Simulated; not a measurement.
Rb: how the axes shrink under pressure

Rb, P6_3/mmc, a = 4.956 Å, c = 8.076 Å. This isn't the element's structure at ambient conditions. The program: PBE+D3(BJ), PAW, 420 eV, Γ-centred 12×12×6 mesh on 2 atoms, Gaussian smearing 0.10 eV; no spin polarisation. Cell and atoms are relaxed at each pressure, and no other structure is tried, so the rows at high pressure may lie past a change of phase. y = 100 ln(c/c0) with c0 = 8.0757 Å, so nearly a change in per cent. The pressures are the targets, met within 0.06 GPa.

| P (GPa) | y | 100 ln(a/a0) |
| --- | --- | --- |
| 0.0 | 0.00 | 0.00 |
| 2.0 | -11.46 | -11.36 |
| 5.0 | ? | ? |
| 10.0 | -26.82 | -28.30 |
| 20.0 | -38.03 | -40.91 |
| 40.0 | -50.88 | -50.97 |

Problem. Fit y = c1 P + c2 P² to the other rows, give the linear compressibility along c, and predict the missing y.

Solution. Least squares on the rows shown. y = −2.8376 P + 0.039494 P². The linear compressibility along c is −c1/100 = 28.38 per TPa, against 30.83 along a from the same fit to the last column (its missing entry is -19.43): the crystal is about as stiff along both at low pressure. The runs next to zero pressure give 57.98 and 57.47, so a parabola over the whole range misstates the start. With a term in P³ added, the coefficient of P becomes -4.262, 50 % more, which shows how far this figure hangs on the form. At P = 5.0 the fit asked for gives -13.20. The run gave -19.83, so the fit is 6.63 too high, within twice the rms miss on the fitted rows (3.53): the form describes this series only roughly. The parabola turns at P = 35.9, between the two outer rows, which can neither show nor exclude a turn there.

The mesh isn't the same in all rows (12×12×6, 12×12×8, 15×15×8).

Time and hardware: 6 of the runs behind this (inputs of 2 atoms) took 30 to 89 s of wall time each (median 57 s), on one thread of Arm Neoverse V2 (where recorded). Among them: PBE+D3(BJ) cell relaxation, 30 s. Some hosts were shared with other jobs. The program was a development build.
